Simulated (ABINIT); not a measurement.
Crystal: TiAu.

```
Au Ti
1.0
     2.98648    0.00000    0.00000
    -1.49324    2.58636    0.00000
     0.00000    0.00000    4.55402
Au Ti
1 1
Direct
  0.33333 0.66667 0.50000
  0.00000 0.00000 0.00000
```

Measurements of this composition are mostly on another form, of space group No. 51.

Base run:

| Property | Result |
| --- | --- |
| Program | ABINIT 10.8.3 (patched build) |
| Functional | BLYP |
| Potentials or basis | JTH PAW PBE v2.0 |
| Cutoff | 653 eV |
| k mesh | 10 × 10 × 6 |
| Occupations | fermi-dirac, width 0.05 eV |
| Spin | no spin polarisation |

Its results: band gap on the k mesh none (metal or under the smearing width); pressure 5.7 GPa.

Task: After a change of settings the same cell gave: band gap on the k mesh none (metal or under the smearing width); pressure 2.4 GPa. Which change was it?
A. functional from BLYP to PBEsol
B. functional from BLYP to PBEsol; potentials or basis from JTH PAW PBE v2.0 to PseudoDojo NC SR PBEsol v0.4.1 standard; cutoff from 653 eV to 1143 eV; valence electrons from 23 to 31
C. functional from BLYP to RPBE
D. functional from BLYP to revPBE

Result: C.

Caveats: the PAW data sets were made with another functional, which shifts forces and pressure a little.

Cost: 12 timed runs behind this (inputs of 2 atoms) took 79 s to 3.6 min of wall time each (median 89 s), on one thread of Arm Neoverse V1 or Arm Neoverse V2. Of these: PBE single point, 79 s; revPBE single point, 80 s; RPBE single point, 82 s; BLYP single point, 94 s; PBEsol single point (2 runs), 88 s to 2.2 min each. Each time covers all that its run computed. The hosts were shared with other jobs.
